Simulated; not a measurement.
**Point defect: Li interstitial in SiC**

The calculation used DFT PBE, scalar-relativistic, plane waves, PAW. Run with 420 eV cutoff, 3×3×3 k-mesh, Gaussian smearing of 0.01 eV, collinear spin in charge 0 alone.

Host crystal, relaxed:

```
Si C
1.0
     0.00000    2.18986    2.18986
     2.18986    0.00000    2.18986
     2.18986    2.18986    0.00000
Si C
1 1
Cartesian
  1.0949 1.0949 1.0949
  0.0000 0.0000 0.0000
```

Supercell of 16 atoms, rows in host cell vectors: 0 -2 2; 0 0 2; -2 0 2. Atoms relax at the host's cell, keeping the symmetry that the supercell leaves at the site. The cell is small, so energies carry finite-size errors of tenths of an eV. The host's Kohn–Sham gap is 1.37 eV. Atoms are taken from and returned to the elements' standard states. Charged cells are corrected for image charges with the computed static dielectric tensor (mean 10.4) and aligned with the host's potential at far atoms (alignment terms reach 0.37 eV; the program doubts the alignment in some charges, where it is up to 0.37 eV). No band-filling term is added, and the Fermi level counts from the host's valence band top.

Defect: Li interstitial set at (0.500, 0.500, 0.500) of the host cell. Before relaxation its nearest neighbours are 4 Si at 1.90 Å, 6 C at 2.19 Å.

| charge | E_f at the valence band top (eV) | over the neutral state (eV) | moment (μB) | largest move (Å) | atoms near the site |
| --- | --- | --- | --- | --- | --- |
| +1 | 2.12 | -1.84 | 0.00 | 0.09 | 4 Si at 1.99 Å, 6 C at 2.18 Å |
| 0 | 3.96 | 0.00 | 0.85 | 0.11 | 4 Si at 2.00 Å, 6 C at 2.17 Å |

Among the charges computed the stable one is +1 at the valence band top and stays so across the gap. In charge 0 the extra carrier would gain by moving to a band edge of the host, so it isn't bound in the gap. In charge 0 the cell has partly filled bands: a level of the defect may be part filled, the carrier may sit in the host's bands, or levels may cross between the k points, so transitions that involve it are doubtful. Other sites of the defect weren't tried. Fractional moments come from partly filled bands of the small cell.

Time and hardware: 6 of the runs behind this took 0.99 to 17 s of wall time each (median 2.9 s), on 1 to 4 threads of AMD EPYC 7R43 (Zen 3) or Arm Neoverse V1 (where recorded). Of these: PBE single point (16 atoms), 0.99 s on 4 threads; PBE relaxation (2 runs, 17 atoms), 4.5 to 17 s each on 4 threads. Launch command of the longest: `dft run input.yaml --threads 4 --pin off --max-ram 10240MiB --backend cpu --events-out ev --progress --plain --runs-dir out`. This isn't a like-for-like benchmark. Some machines were shared with other jobs. The program was a development build.
